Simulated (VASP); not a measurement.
A run of VASP 6.6.1:

Contents of POSCAR:

```
InP
1.0
    4.1493500000      0.0000000000      0.0000000000
   -2.0746700000      3.5934400000      0.0000000000
    0.0000000000      0.0000000000      6.8104200000
In P
2 2
Direct
    0.6666700000      0.3333300000      0.5001700000
    0.3333300000      0.6666700000      0.0001700000
    0.6666700000      0.3333300000      0.8748300000
    0.3333300000      0.6666700000      0.3748300000
```

The input INCAR.step1:

```
SYSTEM = InP
  PREC = Accurate
  ENCUT = 520
  EDIFF = 1E-5
  ISMEAR = 0
  SIGMA = 0.02
  LREAL = .FALSE.
  LASPH = .TRUE.
  NELM = 60
  ALGO = Normal
  ISIF = 2
  LWAVE = .TRUE.
  LCHARG = .FALSE.
  GGA = PE
```

INCAR.step2

```
SYSTEM = InP
  PREC = Accurate
  ENCUT = 520
  EDIFF = 1E-7
  ISMEAR = 0
  SIGMA = 0.02
  LREAL = .FALSE.
  LASPH = .TRUE.
  NELM = 60
  ALGO = Normal
  ISIF = 2
  LWAVE = .FALSE.
  LCHARG = .FALSE.
  GGA = PE
  LHFCALC = .TRUE.
  HFSCREEN = 0.2
  PRECFOCK = Fast
  ISTART = 1
```

KPOINTS

```
regular mesh
0
G
  6 6 4
  0 0 0
```

Potentials or basis: VASP PAW PBE potentials, release 64 (In_d, P).

The run is started by

```console
$ cat potpaw_PBE.64/In_d/POTCAR potpaw_PBE.64/P/POTCAR > POTCAR
$ cp INCAR.step1 INCAR
$ mpirun -np 1 vasp_std > vasp.out
$ cp INCAR.step2 INCAR
$ mpirun -np 1 vasp_std > vasp.out
```

Hardware: 1 thread of Intel(R) Xeon(R) Platinum 8488C (Sapphire Rapids) (shared host).

Task: How long does it take, and how much memory?

Result: It took 3.1 h on 1 thread of Intel(R) Xeon(R) Platinum 8488C (Sapphire Rapids) (shared host), peak memory 0.42 GiB. Counts: scf iterations 10, k points 39.
